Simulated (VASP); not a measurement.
# ZrSe₂: band gap with a hybrid functional, by functional

ZrSe₂, P-3m1 (no. 164), 3 atoms in the cell.

| Functional | Gap, path and mesh (eV) | Direct gap, path and mesh (eV) | Gap on the mesh (eV) | Direct gap at Γ (eV) |
|---|---|---|---|---|
| PBE0 | 1.69 | 2.49 | 1.69 | 2.49 |
| r2SCANh | 1.14 | 1.86 | 1.14 | 1.86 |
| HF | 6.74 | 7.86 | 6.77 | 7.93 |

Limits: Unscreened exchange converges slowly with the k mesh, and this mesh is modest.

## Input of the first row

INCAR.step1:
```
PREC = Accurate ; ENCUT = 450
EDIFF = 1E-5 ; ISMEAR = 0
SIGMA = 0.02 ; LREAL = F
LASPH = T ; GGA_COMPAT = F
ALGO = Normal ; NELM = 150
ISIF = 2 ; LWAVE = T
LCHARG = F ; GGA = PE
NBANDS = 19 ; KPAR = 4
```

INCAR.step2, as INCAR.step1 but for:
```
- EDIFF = 1E-5
- LWAVE = T
+ EDIFF = 1E-6
+ LWAVE = F
+ ISTART = 1
+ LHFCALC = T
+ AEXX = 0.25
+ PRECFOCK = Fast
+ HFRCUT = -1
```

KPOINTS:
```
k-points
0
Gamma
  4 4 4
```

KPOINTS_OPT:
```
path GMKGALHA,LM,KH
6
line-mode
reciprocal
 0.0000000000  0.0000000000  0.0000000000  G
 0.5000000000  0.0000000000  0.0000000000  M

 0.5000000000  0.0000000000  0.0000000000  M
 0.3333333333  0.3333333333  0.0000000000  K

 0.3333333333  0.3333333333  0.0000000000  K
 0.0000000000  0.0000000000  0.0000000000  G

 0.0000000000  0.0000000000  0.0000000000  G
 0.0000000000  0.0000000000  0.5000000000  A

 0.0000000000  0.0000000000  0.5000000000  A
 0.5000000000  0.0000000000  0.5000000000  L

 0.5000000000  0.0000000000  0.5000000000  L
 0.3333333333  0.3333333333  0.5000000000  H

 0.3333333333  0.3333333333  0.5000000000  H
 0.0000000000  0.0000000000  0.5000000000  A

 0.5000000000  0.0000000000  0.5000000000  L
 0.5000000000  0.0000000000  0.0000000000  M

 0.3333333333  0.3333333333  0.0000000000  K
 0.3333333333  0.3333333333  0.5000000000  H
```

POSCAR:
```
ZrSe2
1.0
    3.7980000000      0.0000000000      0.0000000000
   -1.8990000000      3.2891644836      0.0000000000
    0.0000000000      0.0000000000      6.1920000000
Zr Se
1 2
Direct
    0.0000000000      0.0000000000      0.0000000000
    0.6666666667      0.3333333333      0.7500000000
    0.3333333333      0.6666666667      0.2500000000
```

Commands (each step's output is kept before the next begins):
```
cat potpaw_PBE.64/Zr_sv/POTCAR potpaw_PBE.64/Se/POTCAR > POTCAR
cp INCAR.step1 INCAR
mpirun -np 4 vasp_std > vasp.out
cp INCAR.step2 INCAR
mpirun -np 4 vasp_std > vasp.out
```

Changes of the last row against the first:
```
(step 2)
- AEXX = 0.25
+ AEXX = 1.0
+ ALDAC = 0.0
+ AGGAC = 0.0
```

VASP 6.6.1 took 540 s on 4 cores (Intel Xeon Platinum 8488C (Sapphire Rapids)), a shared host.
